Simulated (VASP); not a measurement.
TiMo under changes of volume

One of the cells (15.002 Å³/atom); the others are scaled copies at fixed shape and fractional positions:

```
Mo Ti
1.0
     1.54372   -2.31973    0.00000
     1.54372    2.31973    0.00000
     0.00000    0.00000    4.18923
Mo Ti
1 1
Direct
  0.00000 0.00000 0.00000
  0.50000 0.50000 0.50000
```

The cell comes from a database or a generator and needn't be the stable form of this composition.

| Item | Value |
| --- | --- |
| Program | VASP 6.6.1 |
| Functional | LDA |
| Potentials or basis | VASP PAW LDA potentials, release 64 (Mo_sv, Ti_sv) |
| Cutoff | 520 eV |
| k mesh | 8 × 8 × 6 |
| Occupations | fermi-dirac, width 0.05 eV |
| Spin | no spin polarisation |

| volume (Å³/atom) | energy over the lowest point (meV/atom) | pressure (GPa) |
| --- | --- | --- |
| 14.402 | 16.27 | 8.9 |
| 14.702 | 3.95 | 4.2 |
| 15.002 | 0.00 | 0.0 |
| 15.302 | ? | ? |
| 15.602 | 14.12 | -7.3 |

**Question.** What does the run at 15.302 Å³/atom give?

**Answer.** Energy over the lowest point 3.63 meV/atom; pressure -3.8 GPa.

Worked out: A Birch-Murnaghan fit of order 2 (a polynomial in V^(-2/3)) to the other rows has its minimum at 15.00 Å³/atom with B0 = V·E''(V) = 202 GPa at fixed shape and positions, which overstates the stiffness. It gives 3.63 meV/atom at 15.302 Å³/atom, against the run's 3.63, and -dE/dV = -3.8 GPa, against -3.8.

Energies are extrapolated to zero smearing.

Time and hardware: 5 timed runs behind this (LDA equation of state; inputs of 2 atoms) took 69 to 86 s of wall time each (median 77 s), on one MPI rank of Intel Xeon Platinum 8259CL (Skylake/Cascade Lake). Launch command: `mpirun -np 1 vasp_std > vasp.out`. The hosts were shared with other jobs.
